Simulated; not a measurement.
## Na2S with Rb replacing Na: do the settings matter for the field gradients?

This input was run with an electronic-structure code:

```yaml
crystal:
  lattice:
    - [0.0, 6.4983089786, 6.4983089786]
    - [6.4983089786, 0.0, 6.4983089786]
    - [6.4983089786, 6.4983089786, 0.0]
  atoms:
    - { symbol: Rb, position: [0.125, 0.125, 0.125] }
    - { symbol: Na, position: [0.125, 0.125, 0.625] }
    - { symbol: Na, position: [0.125, 0.625, 0.125] }
    - { symbol: Na, position: [0.125, 0.625, 0.625] }
    - { symbol: Na, position: [0.625, 0.125, 0.125] }
    - { symbol: Na, position: [0.625, 0.125, 0.625] }
    - { symbol: Na, position: [0.625, 0.625, 0.125] }
    - { symbol: Na, position: [0.625, 0.625, 0.625] }
    - { symbol: Na, position: [0.375, 0.375, 0.375] }
    - { symbol: Na, position: [0.375, 0.375, 0.875] }
    - { symbol: Na, position: [0.375, 0.875, 0.375] }
    - { symbol: Na, position: [0.375, 0.875, 0.875] }
    - { symbol: Na, position: [0.875, 0.375, 0.375] }
    - { symbol: Na, position: [0.875, 0.375, 0.875] }
    - { symbol: Na, position: [0.875, 0.875, 0.375] }
    - { symbol: Na, position: [0.875, 0.875, 0.875] }
    - { symbol: S, position: [0.0, 0.0, 0.0] }
    - { symbol: S, position: [0.0, 0.0, 0.5] }
    - { symbol: S, position: [0.0, 0.5, 0.0] }
    - { symbol: S, position: [0.0, 0.5, 0.5] }
    - { symbol: S, position: [0.5, 0.0, 0.0] }
    - { symbol: S, position: [0.5, 0.0, 0.5] }
    - { symbol: S, position: [0.5, 0.5, 0.0] }
    - { symbol: S, position: [0.5, 0.5, 0.5] }
kpoints:
  mp_grid: { grid: [3, 3, 3], shift: [0.5, 0.5, 0.5] }
scf:
  occupations: { method: fermi_dirac, width: 0.01 }
hamiltonian:
  xc: pbe
  pseudopotentials: { kind: paw }
output:
  forces: true
  stress: true
  populations: true
  efg:
    quadrupole_moments_barn: { Rb: 0.1335, Na: 0.104, S: -0.0694 }
    contact_densities: true
  write_density: true
  write_potential: true
  elf: true
  volumetric_format: npy
total_charge: 1
```

It converged. Of its output the block on the nuclei alone is shown, without the SCF iterations, energies, forces and stress (one atom of each set):

```
--- PAW observables at the nuclei: V_zz in 10²¹ V/m², potentials from the cell's mean, atoms counted from 1 ---
  atom   1  Rb V_zz =    -0.506021   η = 0.0000   by run symmetry: allowed   C_q = -1.6334 MHz
            electrostatic potential = -5303.163830 V   contact ρ = 361982.166867 e/Å³
  atom   2  Na V_zz =    +0.064754   η = 0.2413   by run symmetry: allowed   C_q = +0.1628 MHz
            electrostatic potential = -975.447847 V   contact ρ = 5905.144692 e/Å³
  atom   4  Na V_zz =    +0.074960   η = 0.1122   by run symmetry: allowed   C_q = +0.1885 MHz
            electrostatic potential = -975.455787 V   contact ρ = 5905.144603 e/Å³
  atom   8  Na V_zz =    -0.023831   η = 0.0000   by run symmetry: allowed   C_q = -0.0599 MHz
            electrostatic potential = -975.510979 V   contact ρ = 5905.158657 e/Å³
  atom   9  Na V_zz =    -0.025218   η = 0.0000   by run symmetry: allowed   C_q = -0.0634 MHz
            electrostatic potential = -975.508753 V   contact ρ = 5905.163935 e/Å³
  atom  10  Na V_zz =    +0.176587   η = 0.1300   by run symmetry: allowed   C_q = +0.4441 MHz
            electrostatic potential = -975.365965 V   contact ρ = 5905.190907 e/Å³
  atom  12  Na V_zz =    +0.170811   η = 0.0129   by run symmetry: allowed   C_q = +0.4295 MHz
            electrostatic potential = -975.356352 V   contact ρ = 5905.190378 e/Å³
  atom  16  Na V_zz =    -0.029804   η = 0.0000   by run symmetry: allowed   C_q = -0.0749 MHz
            electrostatic potential = -975.522354 V   contact ρ = 5905.333569 e/Å³
  atom  17  S  V_zz =    -0.552308   η = 0.0000   by run symmetry: allowed   C_q = +0.9268 MHz
            electrostatic potential = -1630.090571 V   contact ρ = 19765.317083 e/Å³
  atom  18  S  V_zz =    -0.361183   η = 0.7360   by run symmetry: allowed   C_q = +0.6061 MHz
            electrostatic potential = -1630.083395 V   contact ρ = 19765.337764 e/Å³
  atom  20  S  V_zz =    -0.781934   η = 0.8737   by run symmetry: allowed   C_q = +1.3122 MHz
            electrostatic potential = -1630.065839 V   contact ρ = 19764.911730 e/Å³
  atom  24  S  V_zz =    -0.482555   η = 0.0000   by run symmetry: allowed   C_q = +0.8098 MHz
            electrostatic potential = -1630.095634 V   contact ρ = 19764.866667 e/Å³
```

(1) Can these gradients be trusted, and how do they compare with a run on standard settings?

Results:

(1) Only as results of these settings. Against the standard input the change is `kpoints.mp_grid.shift`: not typed → [0.5, 0.5, 0.5]; `total_charge`: not typed → 1. A site carries the number of its first atom; V_zz in 10²¹ V/m².

| site | atom | V_zz standard | η standard | V_zz here | η here |
| --- | --- | --- | --- | --- | --- |
| Rb | 1 | 0.00 | – | -0.51 | 0.00 |
| Na2 | 2 | -0.053 | 0.07 | 0.065 | 0.24 |
| Na4 | 4 | -0.053 | 0.07 | 0.075 | 0.11 |
| Na8 | 8 | 0.00 | – | -0.024 | 0.00 |
| Na9 | 9 | 0.00 | – | -0.025 | 0.00 |
| Na10 | 10 | 0.14 | 0.43 | 0.18 | 0.13 |
| Na12 | 12 | 0.14 | 0.43 | 0.17 | 0.01 |
| Na16 | 16 | 0.00 | – | -0.030 | 0.00 |
| S17 | 17 | -3.76 | 0.00 | -0.55 | 0.00 |
| S18 | 18 | -3.76 | 0.00 | -0.36 | 0.74 |
| S20 | 20 | 0.016 | 0.00 | -0.78 | 0.87 |
| S24 | 24 | 0.016 | 0.00 | -0.48 | 0.00 |

The largest change of V_zz along a kept axis is on S17, from -3.76 to -0.55. In per cent, |V_zz| changes by -85 on S (all sites that start above 2, bar those whose gradient vanishes or changes sign or whose main axis turns by over 40°). Where |V_zz| stays above 0.1 and the axes keep their order, η moves most on Na12, from 0.43 to 0.01. On Na10 V_xx and V_yy change places (or their axes turn by over 50°), so the two values of η hide a larger change. On S18, Na2, Na4, S20 the largest principal value lies along another axis in the second run, so the two V_zz can't be compared directly. The changed cell holds a charge of +1 on a uniform background, so it isn't the same centre. It has an odd number of electrons and no spin polarisation, so the extra carrier is shared by both spins and spread out, where a real one carries spin and can localise. The gap no longer holds the Fermi energy in the changed run, so its gradients also hang on the k-mesh and the smearing. Symmetry makes η zero on S18, S20; the changed mesh lacks the crystal's symmetry, and the η that it gives there is an artefact. SCF iterations: 7 and 19. New warnings: symmetry narrowed by mesh.

On the reference run: The defect repeats with the cell of 24 atoms, so it feels its images: sites between two images don't show the values beside a lone defect, and zeros or small values of η there can come from the images' arrangement. Without spin–orbit coupling (the program notes it for Rb) the gradients can shift by some per cent, and by up to a factor of two, as the program warns. The neighbours have not yet relaxed around the defect (largest force 1.3 eV/Å), so a real crystal will differ.

Run times: of two timed runs behind this (inputs of 24 atoms), the shorter took 40 s of wall time and the longer 88 s, on one thread of Arm Neoverse V2. Launch command: `dft run input.yaml --threads 1 --pin off --max-ram 3072MiB --backend cpu --events-out ev --progress --plain --runs-dir out`. The hosts were shared, and the program was a development build.
